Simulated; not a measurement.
## How far is PAW off for NbRu?

```
Nb Ru
1.0
     3.18649    0.00000    0.00000
     0.00000    3.18649    0.00000
     0.00000    0.00000    3.18649
Nb Ru
1 1
Cartesian
  0.0000 0.0000 0.0000
  1.5932 1.5932 1.5932
```

Atom numbers follow the list: Nb1, Ru2.

Structure from Materials Project entry mp-11516 (possibly hypothetical), not relaxed further.

Spin polarisation is left out, and whether a magnetic state lies lower isn't shown here.

Methods: DFT, PBEsol, PAW with the program's default frozen-core files, scalar-relativistic; DFT, PBEsol, all-electron LAPW, scalar-relativistic.

For PAW: a Γ-centred 10×10×10 k mesh, Fermi–Dirac smearing of 0.03 eV, cutoff 420 eV, no spin polarisation; the PAW files were made with PBE, and the program remakes their frozen cores for this functional. LAPW targets a basis error of 1 meV/atom. The runs share mesh, smearing and spin set-up. Plane-wave (PAW) pressures include the program's estimate of the Pulay term.

Stress and pressure are positive in compression.

Levels count from the Fermi level.

PAW results:

```json
{"quantity": "pressure (GPa)", "PAW": "-10.25"}
{"quantity": "highest filled level at R (eV)", "PAW": "-0.181"}
{"quantity": "lowest empty level at R (eV)", "PAW": "3.328"}
{"quantity": "highest filled level at Γ (eV)", "PAW": "-2.248"}
{"quantity": "lowest empty level at Γ (eV)", "PAW": "0.821"}
{"quantity": "highest filled level at X (eV)", "PAW": "-0.243"}
```

Question: What does LAPW (all electrons) give for the same quantities?

Answer: 
```json
{"quantity": "pressure (GPa)", "LAPW": "-10.28"}
{"quantity": "highest filled level at R (eV)", "LAPW": "-0.181"}
{"quantity": "lowest empty level at R (eV)", "LAPW": "3.329"}
{"quantity": "highest filled level at Γ (eV)", "LAPW": "-2.248"}
{"quantity": "lowest empty level at Γ (eV)", "LAPW": "0.823"}
{"quantity": "highest filled level at X (eV)", "LAPW": "-0.244"}
```

Of two timed runs behind this (inputs of 2 atoms), the shorter took 18 s of wall time and the longer 31 s, on one thread of Arm Neoverse V1. Launch command: `dft run input.yaml --threads 1 --pin off --max-ram 2048MiB --backend cpu --events-out ev --progress --plain --runs-dir out`. The hosts were shared with other jobs. The program was a development build.
